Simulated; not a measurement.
ZnCdSe2:

```
Cd Se Zn
1.0
     4.15045    0.00000    0.00000
     0.00000    4.15045    0.00000
     0.00000    0.00000    5.96197
Cd Se Zn
1 2 1
Direct
  0.00000 0.00000 0.00000
  0.50000 0.00000 0.27392
  0.00000 0.50000 0.72608
  0.50000 0.50000 0.50000
```

The cell comes from a database or a generator and needn't be the stable form of this composition.

Base run:

* Program: an electronic-structure code
* Functional: HSE06
* Potentials or basis: built-in PAW
* Cutoff: 420 eV (not typed: the program's choice for these potentials)
* k mesh: 4 × 4 × 4
* Occupations: fermi-dirac, width 0.05 eV
* Spin: no spin polarisation

Its results: band gap on the k mesh 1.80 eV, direct; pressure 0.6 GPa; largest force 0.098 eV/Å.

Task: The run is repeated on the same cell with these changes: functional from HSE06 to PBE0. What comes out?

Result: Band gap on the k mesh 2.43 eV, direct; pressure 0.5 GPa; largest force 0.097 eV/Å.

Caveats: the PAW data sets come from PBE, with cores solved anew for the run's functional, which leaves a small shift of forces and pressure; the thresholds are loose for stress.

Wall-clock times with 4 atoms in the input: HSE06 band structure, 73 s; PBE0 band structure, 88 s. They ran on one NVIDIA H100 GPU, with 2 threads of AMD EPYC 7R13 (Zen 3). The times give a sense of scale, and aren't a controlled comparison. The hosts were shared with other jobs. The program was a development build.
